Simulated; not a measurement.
TaAs2: computed properties

Level of theory: DFT PBE, scalar-relativistic, plane waves, PAW.

Plane waves to 420 eV, a k mesh through Γ of 12×12×6 on the computed 6-atom cell and Gaussian smearing (0.10 eV); no spin polarisation.

The structure is relaxed at this level of theory with its symmetry kept. Whether it is the stable form of this composition wasn't checked.

```
Ta As
1.0
     4.71793   -1.70953    0.00592
     4.71793    1.70953    0.00592
    -3.89428    0.00000    6.80403
Ta As
2 4
Direct
  0.84300 0.84300 0.80451
  0.15700 0.15700 0.19549
  0.14044 0.14044 0.52755
  0.85956 0.85956 0.47245
  0.59455 0.59455 0.89266
  0.40545 0.40545 0.10734
```

Task: Formation energy from the elements' standard states (uncorrected)?

Result: -0.473 eV/atom.

Task: Density of states at the Fermi level?

Result: 0.36 states/eV per cell.

Task: Löwdin character within 0.5 eV of the Fermi level?

Result: Ta 5d 57 %, As 4p 37 %.

Task: Bader charges (e)?

Result: Ta (2 in the cell) 1.27, As (2 in the cell) -0.47, As (2 in the cell) -0.79.

Spin-orbit coupling is left out, which matters for the bands of heavy elements.

Run times: 3 timed runs behind this took 5.4 s to 4.5 min of wall time each, on one thread of Intel Xeon Platinum 8488C (Sapphire Rapids), where recorded. Among them: PBE single point, 4.5 min. Some hosts were shared, so the times are rough. The program was a development build.
